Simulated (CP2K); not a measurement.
Runs of CP2K 2026.2 on Si2W. Symmetry: I4/mmm, No. 139, tetragonal system. The conventional cell has a = 3.214 Å, b = 3.214 Å, c = 7.830 Å, α = 90.00°, β = 90.00°, γ = 90.00°. W (site symmetry 4/mmm) is surrounded by 10 Si at 2.62 Å. Around Si (site symmetry 4mm) lie 5 Si at 2.59 to 2.63 Å and 5 W at 2.62 Å. 

| level | potentials or basis | smearing | NGRIDS | points a segment of the path (NPOINTS) | bands added on the path | CUTOFF of the grids | gap on the mesh (eV) | pressure (GPa) | largest force (eV/Å) |
| --- | --- | --- | --- | --- | --- | --- | --- | --- | --- |
| LDA | GTH_POTENTIALS W GTH-PADE-q14, Si GTH-PADE-q4; TZVP-MOLOPT-PBE-GTH basis | fermi-dirac 0.0259 eV | 4 | 6 | 2 | 450 Ry | none | -33.7 | 0.06 |
| r2SCAN | POTENTIAL_UZH W GTH-SCAN-q14, Si GTH-SCAN-q4; TZVP-MOLOPT-SCAN-GTH basis | fermi-dirac 0.0259 eV | 4 | 10 | 4 | 675 Ry | none | -2.9 | 0.08 |
| TB-mBJ | POTENTIAL_UZH W GTH-PBE-q14, Si GTH-PBE-q4; TZVP-MOLOPT-PBE-GTH basis | fermi-dirac 0.0259 eV | 5 | 6 | 6 | 675 Ry | none | - | - |
| PBEsol | POTENTIAL_UZH W GTH-PBE-q14, Si GTH-PBE-q4; TZVP-MOLOPT-PBE-GTH basis | fermi-dirac 0.1 eV | 4 | 8 | 2 | 450 Ry | none | -0.3 | (a) |

Alike in all rows: task band structure; no spin polarisation; cell as given; k mesh 12 × 12 × 12.

Problem. Estimate the missing entries.

Solution. (a) 0.03.

Caveats: spin-orbit coupling is left out, which moves the levels of the heavy elements; the basis of atomic orbitals isn't converged, which shifts pressures, moduli and gaps; the potentials were made for another functional, which shifts forces and pressure (some runs); the pressure on the cell as given is tens of GPa (some runs); this is a model potential without an energy functional, so only levels have meaning (some runs).

A k mesh can miss the band edges, and the runs leave out spin-orbit coupling on W.

A gap of «none» marks a metal or a gap under the smearing width.

Runs at the PBE level aren't shown here.

Wall-clock times with 3 atoms in the input: PBEsol band structure, 2.7 min; LDA band structure, 3 min; r2SCAN band structure, 6.2 min; TB-mBJ band structure, 9.5 min. They ran on one thread of Arm Neoverse V2. Launch command: `OMP_NUM_THREADS=1 cp2k.psmp -i si2w_bands.inp -o si2w_bands.out`. The times give a sense of scale, and aren't a controlled comparison. The hosts were shared with other jobs.
